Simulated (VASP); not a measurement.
MgSi, 4 atoms in the cell. Symmetry: C2/m, No. 12, monoclinic system. Conventional cell: a = 10.661 Å, b = 2.966 Å, c = 4.776 Å, α = 90.00°, β = 110.25°, γ = 90.00°. Around Si (site symmetry m) lie 2 Si at 2.58 Å and 5 Mg at 2.82 to 2.92 Å. Around Mg (site symmetry m) lie 7 Si at 2.82 to 2.99 Å and 3 Mg at 2.97 to 3.07 Å. The cell comes from a database or a generator and needn't be the stable form of this composition.

```yaml
Program: VASP 6.6.1
Task: single point
Functional: PBEsol
Potentials_or_basis: VASP PAW PBE potentials, release 64 (Si, Mg)
Cutoff: 520 eV
k_mesh: 9 × 9 × 6
Occupations: fermi-dirac, width 0.05 eV
Spin: no spin polarisation
Ladder: free
Further_INCAR_settings: ALGO = Normal; EDIFF = 1e-07; NBANDS = 14
```

Potentials or basis: VASP PAW PBE potentials, release 64 (Si, Mg).

Run with:

```console
$ cat potpaw_PBE.64/Si/POTCAR potpaw_PBE.64/Mg/POTCAR > POTCAR
$ mpirun -np 1 vasp_std > vasp.out
```

Hardware: 1 thread of Intel(R) Xeon(R) 6975P-C (Granite Rapids), with other jobs on the host.

**Question.** How long does it take, and how much memory?

**Answer.** It took 80 s on 1 thread of Intel(R) Xeon(R) 6975P-C (Granite Rapids) (shared host), peak memory 0.32 GiB. Counts: scf iterations 13, k points 140.
